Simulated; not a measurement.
Density of states of YRh (Pm-3m, a = 3.417 Å, b = 3.417 Å, c = 3.417 Å, α = 90.00°, β = 90.00°, γ = 90.00°), in states per eV and primitive cell, averaged over bins of 0.3 eV. The calculation used DFT r2SCAN, scalar-relativistic, plane waves, PAW.

Settings: cutoff 500 eV, Γ-centred mesh 12×12×12 on the computed 2-atom cell, Gaussian smearing of 0.10 eV; no spin polarisation.

The cell is relaxed at this level. The states (both spins) are summed by tetrahedra on a 18×18×18 mesh at the self-consistent density. Energies are bin centres; the table starts no lower than −8 eV and ends at 6 eV, or lower where the solved bands end.

It is a metal at this level.

| E − E_F (eV) | total | Rh 4d | Y 4d | Rh 5s | Y 5s |
| --- | --- | --- | --- | --- | --- |
| -5.90 | 0.06 | 0.00 | 0.00 | 0.02 | 0.03 |
| -5.60 | 0.11 | 0.00 | 0.00 | 0.04 | 0.06 |
| -5.30 | 0.15 | 0.00 | 0.00 | 0.06 | 0.08 |
| -5.00 | 0.20 | 0.00 | 0.00 | 0.08 | 0.10 |
| -4.70 | 0.26 | 0.01 | 0.01 | 0.10 | 0.12 |
| -4.40 | 0.34 | 0.03 | 0.02 | 0.13 | 0.14 |
| -4.10 | 1.01 | 0.31 | 0.25 | 0.22 | 0.19 |
| -3.80 | 2.30 | 1.13 | 0.58 | 0.31 | 0.22 |
| -3.50 | 3.36 | 2.08 | 0.72 | 0.29 | 0.21 |
| -3.20 | 4.48 | 3.24 | 0.83 | 0.13 | 0.21 |
| -2.90 | 2.84 | 2.09 | 0.57 | 0.06 | 0.07 |
| -2.60 | 6.64 | 5.49 | 0.95 | 0.07 | 0.05 |
| -2.30 | 4.03 | 3.43 | 0.47 | 0.05 | 0.01 |
| -2.00 | 5.65 | 4.87 | 0.44 | 0.18 | 0.06 |
| -1.70 | 3.42 | 2.83 | 0.31 | 0.13 | 0.09 |
| -1.40 | 1.39 | 0.85 | 0.28 | 0.09 | 0.11 |
| -1.10 | 1.17 | 0.63 | 0.30 | 0.08 | 0.11 |
| -0.80 | 1.01 | 0.47 | 0.31 | 0.07 | 0.10 |
| -0.50 | 0.70 | 0.24 | 0.28 | 0.06 | 0.09 |
| -0.20 | 0.74 | 0.32 | 0.26 | 0.06 | 0.05 |
| 0.10 | 0.85 | 0.42 | 0.29 | 0.08 | 0.02 |
| 0.40 | 1.09 | 0.45 | 0.40 | 0.14 | 0.06 |
| 0.70 | 1.12 | 0.34 | 0.53 | 0.07 | 0.08 |
| 1.00 | 1.38 | 0.34 | 0.76 | 0.06 | 0.11 |
| 1.30 | 1.67 | 0.36 | 0.98 | 0.04 | 0.13 |
| 1.60 | 1.73 | 0.34 | 1.13 | 0.04 | 0.07 |
| 1.90 | 2.12 | 0.38 | 1.48 | 0.04 | 0.03 |
| 2.20 | 2.67 | 0.47 | 1.88 | 0.06 | 0.02 |
| 2.50 | 1.76 | 0.27 | 1.33 | 0.06 | 0.01 |
| 2.80 | 2.26 | 0.19 | 1.73 | 0.13 | 0.05 |
| 3.10 | 1.58 | 0.14 | 1.31 | 0.02 | 0.05 |
| 3.40 | 1.29 | 0.09 | 1.08 | 0.03 | 0.03 |
| 3.70 | 1.55 | 0.10 | 1.30 | 0.03 | 0.05 |
| 4.00 | 1.10 | 0.08 | 0.87 | 0.03 | 0.05 |
| 4.30 | 0.97 | 0.08 | 0.74 | 0.03 | 0.05 |
| 4.60 | 0.98 | 0.09 | 0.73 | 0.03 | 0.06 |
| 4.90 | 1.15 | 0.11 | 0.86 | 0.03 | 0.06 |
| 5.20 | 1.84 | 0.18 | 1.46 | 0.03 | 0.07 |
| 5.50 | 3.41 | 0.31 | 2.83 | 0.05 | 0.08 |
| 5.80 | 1.22 | 0.10 | 0.87 | 0.05 | 0.07 |

The columns after the total are the main Löwdin projections on the occupied valence shells of the potentials; 2 others are left out. The rest of the total lies in those, in shells that are empty in the free atom, which aren't projected, and between the atoms.

Of two timed runs behind this, the shorter took 7.6 s of wall time and the longer 29 s, on 1 to 4 threads (processor not recorded). Among them: r2SCAN single point, 29 s on one thread. Launch command of the longer: `dft run input.yaml --threads 1 --pin off --max-ram 2560MiB --backend cpu --events-out ev --progress --plain --runs-dir out`. The program was a development build.
